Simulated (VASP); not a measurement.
Set up this calculation in VASP 6.6.1, as the native input.

```yaml
Task: atomic charges
Functional: PBE
Potentials_or_basis: VASP PAW PBE potentials, release 64 (Si, O)
Cutoff: 520 eV
k_mesh: 5 × 5 × 4
Occupations: gaussian, width 0.02 eV
Spin: no spin polarisation
Further_INCAR_settings: ALGO = Normal; EDIFF = 1e-06
```

The structure of SiO2 lies in POSCAR:

```
SiO2
1.0
    4.9149661767      0.0000000000      0.0000000000
   -2.4574830884      4.2564855678      0.0000000000
    0.0000000000      0.0000000000      5.4313011400
Si O
3 6
Direct
    0.4689114100      0.0000000000      0.3333333333
    0.0000000000      0.4689114100      0.6666666667
    0.5310885900      0.5310885900      0.0000000000
    0.8558288200      0.5866057100      0.8817756867
    0.7307768900      0.1441711800      0.5484423533
    0.4133942900      0.2692231100      0.2151090200
    0.1441711800      0.7307768900      0.4515576467
    0.5866057100      0.8558288200      0.1182243133
    0.2692231100      0.4133942900      0.7848909800
```

The cell comes from a database or a generator and needn't be the stable form of this composition.

The input as run:

INCAR

```
SYSTEM = SiO2
  PREC = Accurate
  ENCUT = 520
  EDIFF = 1E-6
  ISMEAR = 0
  SIGMA = 0.02
  LREAL = .FALSE.
  LASPH = .TRUE.
  NELM = 80
  ALGO = Normal
  ISIF = 2
  LWAVE = .FALSE.
  LCHARG = .TRUE.
  GGA = PE
  LORBIT = 11
  LELF = .TRUE.
  LVHAR = .TRUE.
```

KPOINTS

```
regular mesh
0
G
  5 5 4
  0 0 0
```

Potentials or basis: VASP PAW PBE potentials, release 64 (Si, O).

Command:

```console
$ cat potpaw_PBE.64/Si/POTCAR potpaw_PBE.64/O/POTCAR > POTCAR
$ mpirun -np 1 vasp_std > vasp.out
```

It gave:

```yaml
Pressure: 5.7 GPa
Largest_force: 0.280 eV/Å
Band_gap_on_the_k_mesh: 5.96 eV, indirect (least direct gap 6.25 eV)
Valence_electrons_inside_the_program's_atomic_spheres: Si 1.65; O 5.25
```

Caveat: an odd mesh through Γ misses points on the zone boundary, where band edges often lie.

Wall time 25 s on 1 thread of Intel(R) Xeon(R) 6975P-C (Granite Rapids) (shared host), peak memory 0.24 GiB.
